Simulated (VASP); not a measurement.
# CsI (Fm-3m) in VASP: a series of runs

The runs below take CsI through single point, with PBEsol.

Program: VASP 6.6.1. These are calculated values, not measurements. Logs are shortened: lines on timing, memory, paths and dates and some standing lists are left out, and cuts for length are marked.

### Step 1. Starting point

Symmetry: Fm-3m, No. 225, cubic system. The conventional cell has a = 7.810 Å, b = 7.810 Å, c = 7.810 Å, α = 90.00°, β = 90.00°, γ = 90.00°. Cs (site symmetry m-3m) has 6 I at 3.91 Å as nearest neighbours. I (site symmetry m-3m) is surrounded by 6 Cs at 3.91 Å.

The cell comes from a database or a generator and needn't be the stable form of this composition.

### Step 2. Single point, PBEsol

The input, INCAR:

```
SYSTEM = CsI
ADDGRID = .False. ; ALGO = Normal
EDIFF = 1E-6 ; ENCUT = 340
GGA = PS ; ISIF = 2
ISMEAR = 0 ; LASPH = .True.
LCHARG = .False. ; LREAL = .False.
LWAVE = .False. ; NELM = 100
PREC = Accurate ; SIGMA = 0.05
```

The input, KPOINTS:

```
k-points
0
Gamma
  6 6 6
  0 0 0
```

The input, POSCAR:

```
CsI
1.0
    0.0000000000      3.9050812520      3.9050812520
    3.9050812520      0.0000000000      3.9050812520
    3.9050812520      3.9050812520      0.0000000000
Cs I
1 1
Direct
    0.0068730000      0.0052240000      0.0037130000
    0.4739350000      0.5114000000      0.5078310000
```

Potentials or basis: VASP PAW PBE potentials, release 64 (Cs_sv, I).

Launch:

```
$ cat potpaw_PBE.64/Cs_sv/POTCAR potpaw_PBE.64/I/POTCAR > POTCAR
$ mpirun -np 1 vasp_std > vasp.out
```

OUTCAR:

```text
SYSTEM = CsI
   EDIFF = 1E-6
   ENCUT = 340
   GGA = PS
   ISIF = 2
   ISMEAR = 0
   LASPH = .True.
   LREAL = .False.
   NELM = 100
   PREC = Accurate

 Found    112 irreducible k-points:

 Following reciprocal coordinates:
            Coordinates               Weight
  0.000000  0.000000  0.000000      1.000000
  0.166667  0.000000  0.000000      2.000000
  0.000000  0.166667  0.000000      2.000000
  0.000000  0.000000  0.166667      2.000000
  0.166667  0.166667  0.166667      2.000000
  0.333333  0.000000  0.000000      2.000000
   k-points           NKPTS =    112   k-points in BZ     NKDIM =    112   number of bands    NBANDS=     12
   number of dos      NEDOS =    301   number of ions     NIONS =      2
   total plane-waves  NPLWV =  46656
   dimension x,y,z NGX =    36 NGY =   36 NGZ =   36
   dimension x,y,z NGXF=    72 NGYF=   72 NGZF=   72
   ions per type =               1   1
   NGX,Y,Z   is equivalent  to a cutoff of  10.84, 10.84, 10.84 a.u.
   NGXF,Y,Z  is equivalent  to a cutoff of  21.67, 21.67, 21.67 a.u.
 SYSTEM =  CsI
   PREC   = accura    normal or accurate (medium, high low for compatibility)
   ISTART =      0    job   : 0-new  1-cont  2-samecut
   ICHARG =      2    charge: 1-file 2-atom 10-const
   ISPIN  =      1    spin polarized calculation?
   LNONCOLLINEAR =      F non collinear calculations
   LSORBIT =      F    spin-orbit coupling
   LASPH  =      T    aspherical Exc in radial PAW
   ENCUT  =  340.0 eV  24.99 Ry    5.00 a.u.   8.30  8.30  8.30*2*pi/ulx,y,z
   NELM   =    100;   NELMIN=  2; NELMDL= -5     # of ELM steps
   EDIFF  = 0.1E-05   stopping-criterion for ELM
   LREAL  =      F    real-space projection
   EDIFFG = 0.1E-04   stopping-criterion for IOM
   NSW    =      0    number of steps for IOM
   IBRION =     -1    ionic relax: 0-MD 1-quasi-New 2-CG
   NFREE  =      0    steps in history (QN), initial steepest desc. (CG)
   ISIF   =      2    stress and relaxation
   ISYM   =      2    0-nonsym 1-usesym 2-fastsym
   POTIM  = 0.5000    time-step for ionic-motion
   TEBEG  =    0.0;   TEEND  =   0.0 temperature during run
   PSTRESS=    0.0 pullay stress
   NELECT =      16.0000    total number of electrons
   NUPDOWN=      -1.0000    fix difference up-down
   EMIN   =  10.00;   EMAX   =-10.00  energy-range for DOS
   EFERMI =   0.00;   METHOD = LEGACY
   ISMEAR =     0;   SIGMA  =   0.05  broadening in eV -4-tet -1-fermi 0-gaus
   EFERMI_NEDOS =   21; number of points for ismear=-14 and -15
   IALGO  =     38    algorithm
   IMIX   =      4    mixing-type and parameters
     AMIX     =   0.40;   BMIX     =  1.00
     AMIX_MAG =   1.60;   BMIX_MAG =  1.00
  volume/ion in A,a.u.               =      59.55       401.87
  Fermi-wavevector in a.u.,A,eV,Ry     =   0.838445  1.584432  9.564767  0.702991
  Thomas-Fermi vector in A             =   1.952501
   LORBIT       =      0    0 simple, 1 ext, 2 COOP (PROOUT), +10 PAW based schemes
   GGA     = PS    functional components
   LHFCALC =     F    Hartree Fock is set to
   AEXX    =    0.0000 exact exchange contribution
   IVDW    =     0    specifies the selected vdW correction
   LEPSILON=     F    determine dielectric tensor
   LRPA    =     F    only Hartree local field effects (RPA)
 non-spin polarized calculation
 Gauss-broadening in eV      SIGMA  =   0.05
  energy-cutoff  :      340.00
  volume of cell :      119.10
 maximum number of plane-waves:      1711
 NGX is ok and might be reduce to    36
   NGX = 17   NGY = 17   NGZ = 17

 number of electron      16.0000000 magnetization

 Free energy of the ion-electron system (eV)
  ---------------------------------------------------
  ext. energy  EPLUGINS =         0.00000000
  ---------------------------------------------------
  free energy    TOTEN  =        -5.74678322 eV

  energy without entropy =       -5.74678322  energy(sigma->0) =       -5.74678322

 E-fermi :  -0.6030     XC(G=0):  -6.8716

 val. band max:       -0.8574275399   @ k =   0.0000   0.0000   0.0000
 cond. band min:       2.9265004264   @ k =   0.0000   0.0000   0.0000
 fundamental gap:      3.7839279663
 Fermi energy:        -0.6030277918

 k-point     1 :       0.0000    0.0000    0.0000
  band No.  band energies     occupation
      1     -20.7909      2.00000
      2     -11.0724      2.00000
      3      -7.5745      2.00000
      4      -7.5723      2.00000
      5      -7.5707      2.00000
      6      -0.8586      2.00000
      7      -0.8576      2.00000
      8      -0.8574      2.00000
      9       2.9265      0.00000
     10       4.7621      0.00000
     11       4.7754      0.00000
     12       4.7934      0.00000

 k-point     2 :       0.1667    0.0000    0.0000
  band No.  band energies     occupation
      1     -20.7891      2.00000
      2     -11.0817      2.00000
      3      -7.5755      2.00000
      4      -7.5740      2.00000
      5      -7.5607      2.00000
      6      -1.0969      2.00000
      7      -0.9472      2.00000
      8      -0.9470      2.00000
      9       3.4542      0.00000
     10       4.7536      0.00000
     11       5.0185      0.00000
     12       5.0272      0.00000

 k-point     3 :       0.0000    0.1667    0.0000
  band No.  band energies     occupation
      1     -20.7890      2.00000
      2     -11.0823      2.00000
      3      -7.5780      2.00000
      4      -7.5739      2.00000
      5      -7.5578      2.00000
      6      -1.0987      2.00000
      7      -0.9460      2.00000
      8      -0.9412      2.00000
      9       3.4558      0.00000
     10       4.7141      0.00000
     11       5.0121      0.00000
     12       5.0307      0.00000

 k-point     4 :       0.0000    0.0000    0.1667
  band No.  band energies     occupation
      1     -20.7890      2.00000
      2     -11.0823      2.00000
      3      -7.5781      2.00000
      4      -7.5738      2.00000
      5      -7.5578      2.00000
      6      -1.0987      2.00000
      7      -0.9460      2.00000
      8      -0.9411      2.00000
      9       3.4558      0.00000
     10       4.7134      0.00000
     11       5.0121      0.00000
     12       5.0307      0.00000

 k-point     5 :       0.1667    0.1667    0.1667
  band No.  band energies     occupation
      1     -20.7890      2.00000
      2     -11.0821      2.00000
      3      -7.5757      2.00000
      4      -7.5753      2.00000
      5      -7.5589      2.00000
      6      -1.0980      2.00000
      7      -0.9462      2.00000
      8      -0.9441      2.00000
      9       3.4550      0.00000
     10       4.7319      0.00000
     11       5.0120      0.00000
     12       5.0320      0.00000

 k-point     6 :       0.3333    0.0000    0.0000
  band No.  band energies     occupation
      1     -20.7853      2.00000
      2     -11.1002      2.00000
      3      -7.5773      2.00000
      4      -7.5756      2.00000
      5      -7.5424      2.00000
      6      -1.4789      2.00000
      7      -1.1123      2.00000
      8      -1.1118      2.00000
      9       4.4553      0.00000
     10       5.0405      0.00000
     11       5.7332      0.00000
     12       5.7381      0.00000

 [... further k-points ...]
[... 5 lines left out ...]
  --------------------------------------------------------------------------------------
  -------------------------------------------------------------------------------------
  Total       -0.4114485     -0.3442527     -0.3548482      0.0049404     -0.0128478      0.0045675
  in kB       -5.5348502     -4.6309246     -4.7734570      0.0664591     -0.1728294      0.0614426
  external PRESSURE =      -4.9797439 kB  Pullay stress =       0.0000000 kB

 VOLUME and BASIS-vectors are now :
 -----------------------------------------------------------------------------
  energy-cutoff  :      340.00
  volume of cell :      119.10
      direct lattice vectors                 reciprocal lattice vectors
     0.000000000  3.905081252  3.905081252    -0.128038309  0.128038309  0.128038309
     3.905081252  0.000000000  3.905081252     0.128038309 -0.128038309  0.128038309
     3.905081252  3.905081252  0.000000000     0.128038309  0.128038309 -0.128038309

 POSITION                                       TOTAL-FORCE (eV/Angst)
 -----------------------------------------------------------------------------------
      0.03490      0.04134      0.04724         0.025073     -0.073445     -0.067703
      3.98018      3.83388      3.84781        -0.025073      0.073445      0.067703
 -----------------------------------------------------------------------------------
    total drift:                                0.000129      0.000159      0.000125

  FREE ENERGIE OF THE ION-ELECTRON SYSTEM (eV)
  ---------------------------------------------------
  free  energy   TOTEN  =        -5.7467832189 eV

  energy  without entropy=       -5.7467832189  energy(sigma->0) =       -5.74678322
```

Wall time 59 s (1 thread of AMD EPYC 9R45 (Zen 5), shared host); peak memory 0.22 GiB.

These settings aren't checked as converged: the numbers below hold their error.

What came out:

| Quantity | Value |
| --- | --- |
| Free energy | -5.7468 eV |
| Pressure | -0.5 GPa |
| Largest force | 0.103 eV/Å |
| Band gap on the k mesh | 3.78 eV, direct |

Caveat: the PAW data sets were made with another functional, which shifts forces and pressure a little; spin-orbit coupling is left out, which moves the levels of the heavy elements.

### Step 3. Single point, PBEsol

Changes to INCAR since step 2:

```diff
@@ -2,3 +2,3 @@
 ADDGRID = .False. ; ALGO = Normal
-EDIFF = 1E-6 ; ENCUT = 340
+EDIFF = 1E-6 ; ENCUT = 400
 GGA = PS ; ISIF = 2
```

KPOINTS is that of step 2.

The input, POSCAR:

```
CsI
1.0
    0.0000000000      3.9050812520      3.9050812520
    3.9050812520      0.0000000000      3.9050812520
    3.9050812520      3.9050812520      0.0000000000
Cs I
1 1
Direct
    0.0000000000      0.0000000000      0.0000000000
    0.5000000000      0.5000000000      0.5000000000
```

Potentials or basis: VASP PAW PBE potentials, release 64 (Cs_sv, I).

Launch:

```
$ cat potpaw_PBE.64/Cs_sv/POTCAR potpaw_PBE.64/I/POTCAR > POTCAR
$ mpirun -np 1 vasp_std > vasp.out
```

It took 12 s on 1 thread of AMD EPYC 9R45 (Zen 5), shared host; peak memory 0.17 GiB.

These settings aren't checked as converged: the numbers below hold their error.

What came out:

- Free energy: -5.7550 eV
- Pressure: -0.5 GPa
- Band gap on the k mesh: 3.78 eV, direct

Caveat: the PAW data sets were made with another functional, which shifts forces and pressure a little; spin-orbit coupling is left out, which moves the levels of the heavy elements.

### Step 4. The reference run

An earlier run on the cell as given: functional PBE; potentials or basis VASP PAW PBE potentials, release 64 (Cs_sv, I); cutoff 520 eV; k mesh 6 × 6 × 6; occupations fermi-dirac, width 0.05 eV; no spin polarisation.

- Pressure: 0.2 GPa
- Band gap on the k mesh: 3.90 eV, direct
